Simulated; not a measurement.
Crystal: TiSeS.

```
Se Ti S
1.0
     3.48827    0.00000    0.00000
    -1.74413    3.02093    0.00000
     0.00000    0.00000    6.18189
Se Ti S
1 1 1
Direct
  0.66667 0.33333 0.24321
  0.33333 0.66667 0.98598
  0.00000 0.00000 0.77081
```

The cell comes from a database or a generator and needn't be the stable form of this composition.

- Program: an electronic-structure code
- Task: relaxation of cell and atoms
- Functional: BLYP
- Potentials or basis: built-in PAW
- Cutoff: 420 eV (not typed: the program's choice for these potentials)
- k mesh: 9 × 9 × 5
- Occupations: fermi-dirac, width 0.05 eV
- Spin: no spin polarisation

At the start: volume 21.71 Å³/atom.

Task: Where does the relaxation end?

Result: It ends after 26 steps and the volume is 33.31 Å³/atom (+53.4 %); space group P3m1 (No. 156, to 0.05 Å).

Step by step:
| step | energy change (eV) | largest force (eV/Å) | volume (Å³) |
| --- | --- | --- | --- |
| 1 | 0.0000 | 0.4449 | 65.14 |
| 2 | -0.0697 | 0.1274 | 72.85 |
| 3 | -0.0800 | 0.1210 | 73.20 |
| 4 | -0.0867 | 0.0237 | 74.83 |
| 5 | -0.0880 | 0.0321 | 76.37 |
| 6 | -0.0881 | 0.0049 | 76.65 |
| 7 | -0.0951 | 0.0056 | 76.65 |
| 8 | -0.0995 | 0.0099 | 79.06 |
| 9 | -0.1029 | 0.0522 | 82.37 |
| 10 | -0.1038 | 0.0164 | 83.63 |
| 11 | -0.1039 | 0.0014 | 84.50 |
| 12 | -0.1038 | 0.0018 | 85.05 |
| 13 | -0.1074 | 0.0023 | 85.05 |
| 14 | -0.1090 | 0.0129 | 87.22 |
| 15 | -0.1105 | 0.0372 | 90.51 |
| 16 | -0.1104 | 0.0135 | 93.81 |
| 17 | -0.1107 | 0.0212 | 92.50 |
| 18 | -0.1108 | 0.0006 | 92.71 |
| 19 | -0.1107 | 0.0008 | 92.88 |
| 20 | -0.1129 | 0.0010 | 92.88 |
| 21 | -0.1136 | 0.0083 | 94.78 |
| 22 | -0.1141 | 0.0330 | 98.20 |
| 23 | -0.1140 | 0.0180 | 100.23 |
| 24 | -0.1141 | 0.0105 | 99.74 |
| 25 | -0.1141 | 0.0004 | 99.94 |
| 26 | -0.1154 | 0.0005 | 99.94 |

Final structure:
```cif
data_structure
_symmetry_space_group_name_H-M 'P 1'
_symmetry_Int_Tables_number 1
_cell_length_a 3.5664
_cell_length_b 3.5664
_cell_length_c 9.0730
_cell_angle_alpha 90.000
_cell_angle_beta 90.000
_cell_angle_gamma 120.000
_cell_volume 99.94
loop_
_atom_site_label
_atom_site_type_symbol
_atom_site_fract_x
_atom_site_fract_y
_atom_site_fract_z
_atom_site_occupancy
Se1 Se 0.66667 0.33333 0.16755 1
Ti1 Ti 0.33333 0.66667 0.98895 1
S1 S 0.00000 0.00000 0.84350 1
```

Caveat: the volume moved by over 15 %; the plane-wave basis is chosen anew once the cell has moved, so the energies of steps on either side of that aren't comparable; this functional lacks dispersion, which binds the layers, so the pressure and a relaxed spacing across them are unreliable, and here the layers came unbound; the PAW data sets come from PBE, with cores solved anew for the run's functional, which leaves a small shift of forces and pressure.

The BLYP cell relaxation behind this (3 atoms in its input) took 4.8 min (wall time) on 2 threads of Intel Xeon at 2.5 GHz (Skylake/Cascade Lake), with a peak memory of 0.48 GiB. Command: `dft run input.yaml --threads 2 --pin off --max-ram 5632MiB --backend cpu --events-out ev --progress --plain --runs-dir out`. The host was shared, so the time is rough. The program was a development build.
